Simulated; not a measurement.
## TaSeS: the effect of Hubbard term

TaSeS:

```xyz
3
Lattice="3.4333 0.0000 0.0000 -1.7167 2.9733 0.0000 0.0000 0.0000 6.3999" Properties=species:S:1:pos:R:3 pbc="T T T"
Ta    0.0000    0.0000    0.0678
Se    1.7167    0.9911    4.7610
S     0.0000    1.9822    1.5712
```

The cell comes from a database or a generator and needn't be the stable form of this composition.

Alike in all runs:

```yaml
Program: an electronic-structure code
Task: band structure
Functional: PBEsol
Potentials_or_basis: built-in PAW
Cutoff: "420 eV (not typed: the program's choice for these potentials)"
k_mesh: 9 × 9 × 4
Occupations: fermi-dirac, width 0.05 eV
Spin: no spin polarisation
Path: "[[\"G\", \"M\", \"K\", \"G\", \"A\", \"L\", \"H\", \"A\"], [\"L\", \"M\"], [\"K\", \"H\"]]"
Points_for_each_segment_of_the_path: 14
Hubbard_projectors: ortho-atomic (the default)
Double_counting: fll (the default)
```

```tsv
Hubbard term	pressure (GPa)	largest force (eV/Å)
none	-4.4	0.43
Ta d U = 1 eV	-4.0	0.41
Ta d U = 2 eV	-3.5	0.39
Ta d U = 3 eV	-3.1	0.38
Ta d U = 4 eV	?	?
Ta d U = 5 eV	-2.1	0.35
Ta d U = 6 eV	-1.5	0.33
Ta d U = 8 eV	0.2	0.33
```

What does the run with Hubbard term Ta d U = 4 eV give?

Pressure -2.6 GPa; largest force 0.36 eV/Å.

Worked out: A parabola through the other rows of the pressure, of slope 0.557 GPa per eV there, gives -2.6 GPa, against the run's -2.6. A parabola through the other rows of the largest force, of slope -0.0131 eV/Å per eV there, gives 0.36 eV/Å, against the run's 0.36.

Caveats: this functional lacks dispersion, which binds the layers, so the pressure and a relaxed spacing across them are unreliable; the PAW data sets come from PBE, with cores solved anew for the run's functional, which leaves a small shift of forces and pressure; U without spin polarisation on a metal has little footing (some runs).

Wall times with 3 atoms in the input: PBEsol band structure, 22 s; PBEsol+U band structure (7 runs), 23 to 29 s each. They ran on 2 threads of Intel Xeon at 2.5 GHz (Skylake/Cascade Lake). Launch command: `dft run input.yaml --threads 2 --pin off --max-ram 5632MiB --backend cpu --events-out ev --progress --plain --runs-dir out`. This isn't a like-for-like benchmark. The hosts were shared, and the program was a development build.
